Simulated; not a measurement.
YbH4N2, one structure, two calculations

Cell: a computed structure from the Materials Project (it need not be an observed phase).

Space group I4_1/amd:1 (No. 141); a = 5.1130, c = 10.1365 Å.

```
site  Wyckoff  site symmetry       x       y       z
  Yb       4a           -4m2  0.0000  0.5000  0.2500
   H      16h            .m.  0.0000  0.3427  0.5534
   N       8e           2mm.  0.0000  0.5000  0.4904
```

One atom of each set is listed; the run and its k-mesh use a cell of 14 atoms with edges of 6.23, 6.23, 6.23 Å.

First run. All values are calculated (DFT, PBE, plane waves and PAW, scalar-relativistic, 420 eV cutoff, Γ-centred 8×8×8 k-points, Fermi–Dirac smearing 0.02 eV), not measured.

```tsv
site	V_zz (10²¹ V/m²)	η
Yb	-11.01	0.00
H	3.69	0.08
N	-6.63	0.86
```

Second run. The same atoms and settings, except that the mesh is 9×9×9 and the Fermi–Dirac smearing is 0.05 eV.

(1) What does the second run give?

Results:

(1) 

```tsv
site	V_zz	η	change of V_zz
Yb	-11.42	0.00	-0.41
H	3.68	0.08	-0.01
N	-6.60	0.87	+0.03
```

The largest change of V_zz is on Yb, from -11.01 to -11.42. In per cent, |V_zz| changes by +4 on Yb, 0 on H, 0 on N (all sites that start above 2).

The largest force is 0.3 eV/Å, so the atoms aren't at the calculated equilibrium and relaxing them would move these values. Without spin–orbit coupling the gradients at and beside Yb can be off by some per cent, at some sites by more. Semilocal functionals can leave a metal where correlation in the d or f shell opens a gap in the real compound, and that would change the values at and beside Yb.

Of two timed runs behind this (inputs of 14 atoms), the shorter needed 19 s of wall time and the longer 26 s, on one thread of Intel Xeon 6975P-C (Granite Rapids). Launch command: `dft run input.yaml --threads 1 --pin off --max-ram 2560MiB --backend cpu --events-out ev --progress --plain --runs-dir out`. The hosts were shared, so the times are rough. The program was a development build.
